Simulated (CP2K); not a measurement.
**LiPb under changes of volume**

One of the cells (22.213 Å³/atom); the others are scaled copies at fixed shape and fractional positions:

```xyz
2
Lattice="3.5418 0.0000 0.0000 0.0309 3.5417 0.0000 0.0309 0.0307 3.5416" Properties=species:S:1:pos:R:3 pbc="T T T"
Pb    0.0000    0.0000    0.0000
Li    1.8019    1.7862    1.7708
```

```yaml
Program: CP2K 2026.2
Functional: PBE
Potentials_or_basis: POTENTIAL_UZH Pb GTH-PBE-q4, Li GTH-PBE-q1; TZVP-MOLOPT-PBE-GTH basis
Density_cutoff: 8163 eV
k_mesh: 8 × 8 × 8
Occupations: fermi-dirac, width 0.05 eV
Spin: no spin polarisation
```

```csv
volume (Å³/atom),energy over the lowest point (meV/atom),pressure (GPa)
20.880,27.93,4.2
21.325,17.71,3.2
21.769,10.02,2.4
22.213,4.64,1.6
22.657,?,?
23.102,0.00,0.2
23.546,0.37,-0.4
```

**Question.** What does the run at 22.657 Å³/atom give?

**Answer.** Energy over the lowest point 1.37 meV/atom; pressure 0.8 GPa.

Worked out: A Birch-Murnaghan fit of order 3 (a polynomial in V^(-2/3)) to the other rows has its minimum at 23.22 Å³/atom with B0 = V·E''(V) = 32 GPa and B' = 3.8 at fixed shape and positions, which overstates the stiffness. It gives 1.36 meV/atom at 22.657 Å³/atom, against the run's 1.37, and -dE/dV = 0.8 GPa, against 0.8.

Energies are extrapolated to zero smearing.

Caveats: the basis of atomic orbitals isn't converged, which shifts pressures, moduli and gaps.

Run times: 7 timed runs behind this (PBE single point; inputs of 2 atoms) took 14 to 20 s of wall time each (median 16 s), on one thread of Intel Xeon Platinum 8488C (Sapphire Rapids). Launch command: `OMP_NUM_THREADS=1 cp2k.psmp -i lipb_eos.inp -o lipb_eos.out`. The hosts were shared with other jobs, which can slow a run.
